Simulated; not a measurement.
## Point defect: Zr on a Si site in SiC

Computed with DFT PBE, scalar-relativistic, plane waves, PAW. Settings: 420 eV cutoff, 2×2×2 k-mesh, shifted by half a step, Gaussian smearing of 0.01 eV, collinear spin in charge +1, -1 alone.

Host crystal, relaxed:

```yaml
crystal:
  lattice:
    - [3.09194, 0.00000, 0.00000]
    - [-1.54597, 2.67770, 0.00000]
    - [0.00000, 0.00000, 5.07429]
  atoms:
    - { symbol: Si, position: [0.33333, 0.66667, 0.49958] }
    - { symbol: Si, position: [0.66667, 0.33333, 0.99958] }
    - { symbol: C, position: [0.33333, 0.66667, 0.87542] }
    - { symbol: C, position: [0.66667, 0.33333, 0.37542] }
```

Supercell of 36 atoms, rows in host cell vectors: 1 2 1; -2 -1 1; 1 -1 1. Atoms relax at the host's cell from a start displaced at random by 0.05 Å near the defect, so other minima may exist. The cell is small, so energies carry finite-size errors of tenths of an eV. The host's Kohn–Sham gap is 2.31 eV. Atoms are taken from and returned to the elements' standard states. Charged cells are corrected for image charges with the computed static dielectric tensor (mean 10.6) and aligned with the host's potential at far atoms (alignment terms reach 0.54 eV; the program doubts the alignment in some charges, where it is up to 0.36 eV). No band-filling term is added, and the Fermi level counts from the host's valence band top.

Defect: Zr on a Si site set at (0.333, 0.667, 0.500) of the host cell. Before relaxation its nearest neighbours are 3 C at 1.89 Å, 1 C at 1.91 Å.

| charge | E_f at the valence band top (eV) | over the neutral state (eV) | moment (μB) | largest move (Å) | atoms near the site |
| --- | --- | --- | --- | --- | --- |
| +1 | 2.37 | 0.33 | 0.50 | 0.27 | 3 C at 2.11 Å, 1 C at 2.16 Å, 1 C at 2.94 Å |
| 0 | 2.04 | 0.00 | 0.00 | 0.22 | 3 C at 2.10 Å, 1 C at 2.13 Å |
| -1 | 4.83 | 2.79 | 1.00 | 0.24 | 3 C at 2.12 Å, 1 C at 2.15 Å |

Among the charges computed the stable one is 0 at the valence band top and stays so across the gap. In charge +1, -1 the extra carrier would gain by moving to a band edge of the host, so it isn't bound in the gap. In charge +1, -1 the cell has partly filled bands: a level of the defect may be part filled, the carrier may sit in the host's bands, or levels may cross between the k points, so transitions that involve it are doubtful. Without the alignment that the program doubts, the level (+1/0) would lie at 0.03 eV, inside the gap, so these runs don't decide whether the defect changes charge there. Fractional moments come from partly filled bands of the small cell.

Timing: 7 of the runs behind this (inputs of 2 to 36 atoms) took 1.4 s to 2.7 min of wall time each (median 11 s), on 1 to 4 threads of Arm Neoverse V1 (where recorded). Of these: PBE single point, 4.4 s on 4 threads; PBE relaxation (3 runs), 43 s to 2.7 min each on 4 threads. Launch command of the longest: `dft run input.yaml --threads 4 --pin off --max-ram 10240MiB --backend cpu --events-out ev --progress --plain --runs-dir out`. The times give a sense of scale, and aren't a controlled comparison. Some machines were shared, and the program was a development build.
